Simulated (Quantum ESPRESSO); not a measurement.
Runs of Quantum ESPRESSO 7.5 on ScS. Symmetry: Fm-3m, No. 225, cubic system. Conventional cell: a = 5.166 Å, b = 5.166 Å, c = 5.166 Å, α = 90.00°, β = 90.00°, γ = 90.00°. Around Sc (site symmetry m-3m) lie 6 S at 2.58 Å. S (site symmetry m-3m) is surrounded by 6 Sc at 2.58 Å. 

| level | U | mixing beta | gap on the mesh (eV) | pressure (GPa) |
| --- | --- | --- | --- | --- |
| PBE+U | Sc d U = 4 eV | 0.3 | none | 10.6 |
| PBE+U | Sc d U = 1 eV | 0.3 | none | 5.0 |
| PBE+U | Sc d U = 6 eV | 0.3 | none | 14.8 |
| PBE+U | Sc d U = 2 eV | 0.3 | none | 6.7 |
| PBE | - | 0.5 | none | (a) |
| PBE+U | Sc d U = 3 eV | 0.3 | none | (b) |
| PBE+U | Sc d U = 5 eV | 0.3 | none | 12.6 |

Alike in all rows: task single point; potentials or basis SSSP 1.3 efficiency PBE; no spin polarisation; cell as given; k mesh 9 × 9 × 9; cutoff (eV) 816; smearing fermi-dirac 0.05 eV.

Task: Estimate the missing entries.

Result: (a) 3.3; (b) 8.6.

Caveats: U without spin polarisation on a metal has little footing (some runs).

A gap of «none» marks a metal or a gap under the smearing width.

Wall times with 2 atoms in the input: PBE single point, 20 s; PBE+U single point (6 runs), 29 to 33 s each. They ran on one thread of Arm Neoverse V1. Launch command of the longest: `OMP_NUM_THREADS=1 pw.x -in pw.in > pw.out`. This isn't a like-for-like benchmark. The hosts were shared with other jobs.
